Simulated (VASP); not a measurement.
A calculation with VASP 6.6.1 of YbSe (ASE script, structure typed inline):

File run.py:

```python
from ase import Atoms
from ase.calculators.vasp import Vasp
from ase.dft.bandgap import bandgap

atoms = Atoms(
    ['Yb', 'Se'],
    cell=[[0.0, 2.9335, 2.9335], [2.9335, 0.0, 2.9335], [2.9335, 2.9335, 0.0]],
    scaled_positions=[[0.0, 0.0, 0.0], [0.5, 0.5, 0.5]],
    pbc=True,
)
atoms.set_initial_magnetic_moments([1.0, 0.0])
calc = Vasp(
    directory='calc',
    xc='rpbe',
    pp='PBE',
    setups='minimal',
    prec='Accurate',
    encut=500,
    ediff=1e-07,
    ismear=0,
    sigma=0.1,
    lreal=False,
    lasph=True,
    nelm=100,
    algo='Fast',
    isif=2,
    lwave=False,
    lcharg=True,
    ispin=2,
    lorbit=11,
    lmaxmix=6,
    lelf=True,
    lvhar=True,
    kpts=[8, 8, 8],
    gamma=True,
    nbands=26,
)
atoms.calc = calc

print('energy (eV):', atoms.get_potential_energy())
print('free energy (eV):', atoms.get_potential_energy(force_consistent=True))
print('forces (eV/A):')
print(atoms.get_forces())
print('stress (eV/A^3, Voigt):', atoms.get_stress())
print('Fermi level (eV):', calc.get_fermi_level())
print('moment (muB):', atoms.get_magnetic_moment())
print('site moments (muB):', atoms.get_magnetic_moments())
gap, top, bottom = bandgap(calc)
print('band gap (eV):', gap, 'from (spin, k, band)', top, 'to', bottom)
```

Potentials or basis: VASP PAW PBE potentials, release 64 (Yb, Se).

The run is started by

```sh
$ python run.py
```

Task: Write the same calculation in another form: native input, structure from a POSCAR.

Result: As run:

File INCAR:

```
ALGO     = Normal         # electronic algorithm
EDIFF    = 1E-6           # SCF threshold, eV
ENCUT    = 500            # plane-wave cutoff, eV
GGA      = RP             # functional
ISIF     = 2              # what is computed and relaxed
ISMEAR   = 0              # smearing method
ISPIN    = 2              # spin polarisation
LASPH    = True           # aspherical terms in the spheres
LCHARG   = False          # write CHGCAR
LMAXMIX  = 6              # l up to which the mixer works
LORBIT   = 11             # projections on sites
LREAL    = False          # projectors in reciprocal space
LWAVE    = False          # write WAVECAR
MAGMOM   = 1 0            # initial moments
NELM     = 120            # most SCF steps
PREC     = Accurate       # precision mode
SIGMA    = 0.1            # smearing width, eV
```

File KPOINTS:

```
k-points
0
Gamma
  8 8 8
```

POSCAR

```
YbSe
1.0
    0.0000000000      2.9335000000      2.9335000000
    2.9335000000      0.0000000000      2.9335000000
    2.9335000000      2.9335000000      0.0000000000
Yb Se
1 1
Cartesian
    0.0000000000      0.0000000000      0.0000000000
    2.9335000000      2.9335000000      2.9335000000
```

Potentials or basis: VASP PAW PBE potentials, release 64 (Yb, Se).

The run is started by

```console
$ cat potpaw_PBE.64/Yb/POTCAR potpaw_PBE.64/Se/POTCAR > POTCAR
$ mpirun -np 1 vasp_std > vasp.out
```

Both were run:

|  | ASE script, structure typed inline | native input, structure from a POSCAR |
| --- | --- | --- |
| Pressure | 1.8 GPa | 1.6 GPa |
| Band gap on the k mesh | none (metal or under the smearing width) | none (metal or under the smearing width) |
| Net moment | 0.00 μB per cell | 0.01 μB per cell |
| Valence electrons inside the program's atomic spheres | Yb 22.20; Se 3.94 | Yb 22.20; Se 3.94 |

Keys that steer only the numerical path or the files written may differ.

Caveat: the PAW data sets were made with another functional, which shifts forces and pressure a little; spin-orbit coupling is left out, which moves the levels of the heavy elements; without U or exact exchange the f levels are misplaced, which can close gaps and shift moments and volumes.

Cost: of two timed runs behind this (RPBE single point; inputs of 2 atoms), the shorter needed 73 s of wall time and the longer 2.8 min, on one MPI rank of AMD EPYC 9R45 (Zen 5). The hosts were shared, so the times are rough.
